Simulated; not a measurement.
LuOBr (from a published structure), relaxed with r2SCAN+rVV10, was run under altered settings. All numbers are computed, without spin polarisation but where a row says otherwise.

```
Lu Br O
1.0
     3.74340    0.00000    0.00000
     0.00000    3.74340    0.00000
     0.00000    0.00000    8.29206
Lu Br O
2 2 2
Direct
  0.00000 0.50000 0.36648
  0.50000 0.00000 0.63352
  0.50000 0.00000 0.16987
  0.00000 0.50000 0.83013
  0.00000 0.00000 0.50000
  0.50000 0.50000 0.50000
```

The base run's other keys:
```yaml
kpoints:
  mp_grid: { grid: [4, 4, 2] }
hamiltonian:
  xc: hse06
scf:
  occupations: { method: fixed }
  n_extra_bands: 5
```

It takes 18 iterations with 2283 plane waves at 420 eV and 12 k points, and leaves a mean stress of +2.08 GPa. The gap over this mesh is 5.499 eV. It ran on 4 threads of Arm Neoverse N1, with other jobs on the host.

Outcomes, with energy and stress as changes against the base:

| setting | outcome | ΔF (meV/atom) | Δ mean stress (GPa) | gap on the mesh (eV) | iterations | wall time |
| --- | --- | --- | --- | --- | --- | --- |
| PBE hybrid, exx coeff 0.5, omega 0.3 1/Å | converged | – | -1.4 | 6.349 | 23 | 56 s |
| PBE hybrid, exx coeff 0.3, omega 0.3 1/Å | converged | – | -0.2 | 5.480 | 21 | 49 s |
| basis.ecutrho_ratio: 12 | converged | 0.0 | 0.0 | 5.499 | 18 | 57 s |

A dash marks a value that wasn't obtained or can't be compared. Stress is positive in compression. The base took 47 s. The base's mesh is coarse for a hybrid, so its own values aren't converged.

- PBE hybrid, exx coeff 0.5, omega 0.3 1/Å. That is 50 % exact exchange, screened with ω = 0.3 1/Å, against HSE06's 25 % screened at 0.208 1/Å. The mean stress moves by -1.4 GPa and the gap on the mesh by +0.850 eV (to 6.349). Totals of different functionals aren't comparable.
- PBE hybrid, exx coeff 0.3, omega 0.3 1/Å. That is 30 % exact exchange, screened with ω = 0.3 1/Å, against HSE06's 25 % screened at 0.208 1/Å. The mean stress moves by -0.2 GPa and the gap on the mesh by -0.019 eV (to 5.480). Totals of different functionals aren't comparable.

Within 1 meV an atom, 0.1 GPa and 0.005 eV of the base stay: basis.ecutrho_ratio: 12.

The runs are scalar-relativistic, without spin-orbit coupling.

The stress of a hybrid is loosely converged in these runs.

The meshes of the hybrids are coarse, so their gaps aren't converged to the digits shown.
